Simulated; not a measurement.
## Fe: the effect of functional

Fe:

```
CELL_PARAMETERS angstrom
-1.45256 1.45256 1.45256
1.45256 -1.45256 1.45256
1.45256 1.45256 -1.45256
ATOMIC_POSITIONS crystal
Fe 0.00000 0.00000 0.00000
```

The cell isn't the ideal one: volume scaled by 1.02.

Alike in all runs:

* Program: an electronic-structure code
* Task: single point
* Potentials or basis: all-electron LAPW, scalar-relativistic
* Cutoff: 298 eV (chosen from the basis error)
* Basis error allowed: 0.001 eV/atom
* k mesh: 13 × 13 × 13
* Occupations: fermi-dirac, width 0.05 eV
* Spin: collinear spin, ferromagnetic start
* Starting moments: [3.0] μB

Question: One run gave: pressure -7.2 GPa; moment 2.66 μB. Which functional did it use?
A. r2SCAN
B. LDA
C. PBEsol

Answer: A.

| functional | pressure (GPa) | moment (μB) |
| --- | --- | --- |
| LDA | -27.6 | 2.26 |
| PBEsol | -19.8 | 2.32 |
| r2SCAN | -7.2 | 2.66 |

Runs at the PBE level aren't shown here.

Wall times: LDA single point, 6.9 s; PBEsol single point, 9.4 s; r2SCAN single point, 15 s. They ran on 2 threads of Arm Neoverse V1. The times give a sense of scale, and aren't a controlled comparison. The hosts were shared with other jobs. The program was a development build.
